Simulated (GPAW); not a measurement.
Runs of GPAW 26.7.0 on FeO (Wuestite). It takes space group Fm-3m (No. 225, cubic). The conventional cell has a = 4.311 Å, b = 4.311 Å, c = 4.311 Å, α = 90.00°, β = 90.00°, γ = 90.00°. Around Fe (site symmetry m-3m) lie 6 O at 2.16 Å. Around O (site symmetry m-3m) lie 6 Fe at 2.16 Å. 

| task | level | potentials or basis | U | cell | cutoff (eV) | maxiter | optimizer | fmax | max steps | target pressure | gap on the mesh (eV) | pressure (GPa) | moment (μB) |
| --- | --- | --- | --- | --- | --- | --- | --- | --- | --- | --- | --- | --- | --- |
| relaxation of cell and atoms | PBEsol | PAW data sets generated in the run's folder for this functional, pw | - | relaxed to 20 GPa | 800 | 150 | BFGS | 0.02 eV/Å | 60 | 20 GPa | none | 20.3 | (a) |
| single point | PBE+U | GPAW PAW data sets (gpaw-data 1.2.1), pw | Fe d U = 3 eV | as given | 600 | 120 | - | - | - | - | none | -2.6 | 4.00 |
| relaxation of cell and atoms | PBEsol | PAW data sets generated in the run's folder for this functional, pw | - | relaxed | 800 | 150 | BFGS | 0.02 eV/Å | 60 | - | none | 0.2 | 4.00 |
| relaxation of cell and atoms | PBEsol | PAW data sets generated in the run's folder for this functional, pw | - | relaxed to 5 GPa | 800 | 150 | BFGS | 0.02 eV/Å | 60 | 5 GPa | none | 5.0 | 3.99 |
| single point | PBE+U | PAW data sets generated in the run's folder for this functional, pw | Fe d U = 1 eV | as given | 650 | 120 | - | - | - | - | none | -1.0 | 4.00 |

Alike in all rows: spin collinear, ferromagnetic start; k mesh 9 × 9 × 9; smearing fermi-dirac 0.05 eV.

Q: Fill in the values left out.

A: (a) 3.83.

Caveats: a cell with one magnetic atom can't hold antiferromagnetic order, which such compounds often take; each step starts from the last one's moments, so a moment once lost doesn't come back (some runs); the real-space grid changes only in steps as the cell moves (some runs); semilocal functionals often make such compounds metallic where correlation or magnetic order opens a gap, which also shifts bond lengths (some runs); the cutoff is short for stress and forces, so pressures can be off by a GPa or more (some runs).

A gap of «none» marks a metal or a gap under the smearing width.

Wall time of the runs with 2 atoms in the input: PBE+U single point (2 runs), 20 to 24 s each; PBEsol cell relaxation (3 runs), 58 to 74 s each. They ran on one thread of Arm Neoverse V1 or Arm Neoverse V2. Each time covers all that its run computed. The hosts were shared with other jobs.
